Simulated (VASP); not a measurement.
Al3Ni2: single point with PBE

Crystal: Al3Ni2.

```
Al Ni
1.0
     4.05350    0.00000    0.00000
    -2.02675    3.51044    0.00000
     0.00000    0.00000    4.88174
Al Ni
3 2
Cartesian
  0.0000 0.0000 0.0000
  0.0000 2.3403 3.1613
  2.0268 1.1701 1.7205
  0.0000 2.3403 0.7161
  2.0268 1.1701 4.1657
```

The cell comes from a database or a generator and needn't be the stable form of this composition.

| Item | Value |
| --- | --- |
| Program | VASP 6.6.1 |
| Task | single point |
| Functional | PBE |
| Potentials or basis | VASP PAW PBE potentials, release 64 (Al, Ni) |
| Cutoff | 520 eV |
| k mesh | 6 × 6 × 4 |
| Occupations | gaussian, width 0.1 eV |
| Spin | no spin polarisation |
| Dipole correction | no |
| Further INCAR settings | ALGO = Fast; EDIFF = 1e-06; NBANDS = 22 |

```yaml
Pressure: 0.1 GPa
Largest_force: 0.014 eV/Å
Band_gap_on_the_k_mesh: none (metal or under the smearing width)
```

Forces in eV/Å, atoms in the order of the input:
```
Al   0.000  0.000  0.000
Al   0.000  0.000 -0.010
Al   0.000  0.000  0.010
Ni   0.000  0.000  0.014
Ni   0.000  0.000 -0.014
```

Stress tensor (GPa, compression positive):
```
 0.12  0.00  0.00
 0.00  0.12  0.00
 0.00  0.00 -0.07
```

Levels at points of the mesh, in eV from the Fermi level:
```
           k point  band 12  band 13  band 14  band 15  band 16  band 17  band 18  band 19
(0.00, 0.00, 0.00)    -1.75    -1.40     1.06     1.06     2.89     2.89     4.00     4.30
(0.50, 0.00, 0.00)    -1.92    -1.63    -1.63    -1.34     1.17     1.83     2.03     4.53
(0.00, 0.00, 0.50)    -1.85     2.49     2.49     2.69     2.69     3.17     4.00     4.05
(0.50, 0.00, 0.50)    -1.83    -1.79    -1.17    -0.46     1.34     1.89     2.92     6.29
```

Wall time 27 s on 1 thread of Intel(R) Xeon(R) Platinum 8488C (Sapphire Rapids), with other jobs on the host, peak memory 0.18 GiB.

Spin polarisation is off, so any magnetic state and its effect on volume and gap are missing.
